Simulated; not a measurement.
The cell is a 5-atom cell of Na3OCl started from a crystallographic database; cell and atoms were relaxed with r2SCAN. It is cubic, Pm-3m (No. 221); a = 4.466 Å in the conventional setting, 17.82 Å³ an atom. Na is surrounded by 2 O at 2.23 Å and 4 Cl at 3.16 Å; Cl is surrounded by 12 Na at 3.16 Å; O is surrounded by 6 Na at 2.23 Å.

```cif
data_structure
_symmetry_space_group_name_H-M 'P 1'
_symmetry_Int_Tables_number 1
_cell_length_a 4.4664
_cell_length_b 4.4664
_cell_length_c 4.4664
_cell_angle_alpha 90.000
_cell_angle_beta 90.000
_cell_angle_gamma 90.000
_cell_volume 89.10
loop_
_atom_site_label
_atom_site_type_symbol
_atom_site_fract_x
_atom_site_fract_y
_atom_site_fract_z
_atom_site_occupancy
Na1 Na 0.50000 0.00000 0.00000 1
Na2 Na 0.00000 0.50000 0.00000 1
Na3 Na 0.00000 0.00000 0.50000 1
Cl1 Cl 0.50000 0.50000 0.50000 1
O1 O 0.00000 0.00000 0.00000 1
```

5 runs of the program on this cell differ in the functional (and in the settings that go with it). Levels are in eV from each run's valence top; v1 is the last filled band, c1 the first empty one.

Run A, mean stress 0.0 GPa (compression positive):
```tsv
point	v5	v3	v1	c1	c2	c3
Γ	-3.16	0.00	0.00	2.74	5.99	5.99
X	-3.08	-0.71	-0.12	5.05	6.24	6.62
M	-3.76	-0.34	-0.09	5.43	5.78	8.06
```

Run B, mean stress +0.4 GPa (compression positive):
```tsv
point	v5	v3	v1	c1	c2	c3
Γ	-2.97	0.00	0.00	4.30	7.70	7.70
X	-2.87	-0.77	-0.14	6.72	7.90	8.37
M	-3.64	-0.35	-0.11	7.10	7.44	9.77
```

Run C, mean stress -0.1 GPa (compression positive):
```tsv
point	v5	v3	v1	c1	c2	c3
Γ	-2.96	0.00	0.00	5.16	8.56	8.56
X	-2.86	-0.77	-0.15	7.59	8.82	9.23
M	-3.65	-0.35	-0.12	7.96	8.34	10.72
```

Run D, mean stress -0.3 GPa (compression positive):
```tsv
point	v5	v3	v1	c1	c2	c3
Γ	-3.13	0.00	0.00	3.49	6.78	6.78
X	-3.04	-0.73	-0.13	5.84	7.07	7.41
M	-3.76	-0.34	-0.10	6.21	6.59	8.91
```

Run E, mean stress -2.1 GPa (compression positive):
```tsv
point	v5	v3	v1	c1	c2	c3
Γ	-2.76	0.00	0.00	2.03	5.41	5.41
X	-2.67	-0.80	-0.13	4.41	5.47	6.09
M	-3.43	-0.34	-0.10	4.78	5.06	7.24
```

Task: Match the runs to LDA, r2SCAN, r2SCANh, DDH-PBE0, PBE0.

Result: A is r2SCAN, B is PBE0, C is DDH-PBE0, D is r2SCANh, E is LDA. In order of the gap: LDA 2.03, r2SCAN 2.74, r2SCANh 3.49, PBE0 4.30, DDH-PBE0 5.16 eV.

The values are computed, spin-unpolarised, and not measurements.

The stress of a hybrid is loosely converged in these runs.

The meshes of the hybrids are coarse, so their gaps aren't converged to the digits shown.

Time and hardware: 9 timed runs behind this (inputs of 5 atoms) took 2.3 to 33 s of wall time each (median 16 s), on 2 threads of AMD EPYC 7R13 (Zen 3), plus one NVIDIA H100 GPU for 3 of the runs. Of these: LDA single point, 2.3 s on 2 threads; PBE band structure, 2.9 s on 2 threads; r2SCAN single point, 5.4 s on 2 threads; r2SCAN relaxation, 16 s on 2 threads; PBE0 single point, 25 s on one NVIDIA H100 GPU, with 2 threads; r2SCANh single point, 25 s on one NVIDIA H100 GPU, with 2 threads. This isn't a like-for-like benchmark. The hosts were shared, and the program was a development build.
